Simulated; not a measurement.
A crystal relaxed with r2SCAN has space group P6_3/mmc (No. 194) and a = 5.328 Å, c = 9.477 Å.

```json
{"atom": "Na", "site": "4f", "x": "0.3333", "y": "0.6667", "z": "0.9169"}
{"atom": "Na", "site": "2b", "x": "0.0000", "y": "0.0000", "z": "0.2500"}
{"atom": "Xx", "site": "2c", "x": "0.6667", "y": "0.3333", "z": "0.7500"}
```

The r2SCAN gap is direct at Γ: 0.99 eV. The HSE06 gap is direct at Γ: 1.00 eV. Meshes: r2SCAN 6×6×4, HSE06 6×6×2.

Q: Which element is Xx?
A. N
B. As
C. Sb
D. Nb

A: C. Xx is Sb: Na3Sb (P6_3/mmc) from a database of computed structures. Na has 4 Sb at 3.16–3.46 Å and 1 Na at 3.16 Å; Na has 3 Sb at 3.08 Å; Sb has 11 Na at 3.08–3.46 Å.

Calculated for a static, non-magnetic cell.

Spin-orbit coupling is left out, which matters wherever the heavy atoms make up the band edges.

The meshes of the hybrids are coarse, so their gaps aren't converged to the digits shown.

Run times: 7 timed runs behind this (inputs of 8 atoms) took 7.9 to 96 s of wall time each (median 21 s), on 2 threads of AMD EPYC 7R13 (Zen 3), plus one NVIDIA H100 GPU for 2 of the runs. The hosts were shared with other jobs. The program was a development build.
